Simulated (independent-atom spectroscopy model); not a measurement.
## Electron backscattering and penetration of La₂BiO₂

Material: La₂BiO₂, density 7.307 g/cm³ (from a DFT-relaxed cell). Simulated by single-scattering Monte Carlo in a thick homogeneous target (6000 tracks per energy, so values carry statistical noise): Dirac partial-wave elastic cross sections of free atoms and continuous slowing down by the Joy-Luo formula, without straggling or secondary electrons. Tracks are followed down to 3 % of the beam energy or 100 eV, whichever is larger.

Beam tilt 30° from the normal.

```
beam (keV)  backscatter coefficient  mean exit energy / beam energy  depth holding 99 % of tracks (nm)  median deposition depth (nm)  radius holding 90 % of exits (nm)
         5                     0.44                            0.75                                160                            45                                 81
        25                     0.48                            0.78                               1900                           520                                980
        50                     0.50                            0.78                               5600                          1600                               3000
```

Run: 2.9 s of CPU time on 1 thread of Intel(R) Xeon(R) Processor @ 2.60GHz (shared host), peak memory 0.87 GiB.
